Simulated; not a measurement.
ZrRu, DFT, PBEsol, PAW with the program's default frozen-core files, scalar-relativistic, run on 1 thread of Intel(R) Xeon(R) Platinum 8488C (Sapphire Rapids) on a shared host.

The geometry is COD entry 1539013, unchecked; take it as a test cell. The listed cell was then made from it by scaling, straining or moving an atom.

Command: `dft run input.yaml --threads 1 --pin off --max-ram 3072MiB --backend cpu --events-out ev --progress --plain --runs-dir out`

```yaml
crystal:
  lattice:
    - [3.2391303536, 0.0, 0.0]
    - [0.0, 3.2391303536, 0.0]
    - [0.0, 0.0, 3.2391303536]
  atoms:
    - { symbol: Zr, position: [0.5, 0.5, 0.5] }
    - { symbol: Ru, position: [0.0, 0.0, 0.0] }
kpoints:
  mp_grid: { grid: [13, 13, 13] }
scf:
  occupations: { method: fermi_dirac, width: 0.08 }
hamiltonian:
  xc: pbesol
  pseudopotentials: { kind: paw }
output:
  forces: true
  stress: true
  eigenvalues: true
  efg: { contact_densities: true }
```

How large is the problem that the program sets up?

84 irreducible k-points, 691 plane waves at Γ, 18 bands.

About how long does it take, and how much memory does it use?

6.5 s of wall time for 6 SCF iterations, with a peak of 0.45 GiB. Times on shared machines scatter by tens of per cent.

And the same cell and mesh by crystal-made all-electron datasets, asked for forces, stress, eigenvalues, efg, on the same hardware?

18 s, peak memory 0.59 GiB.
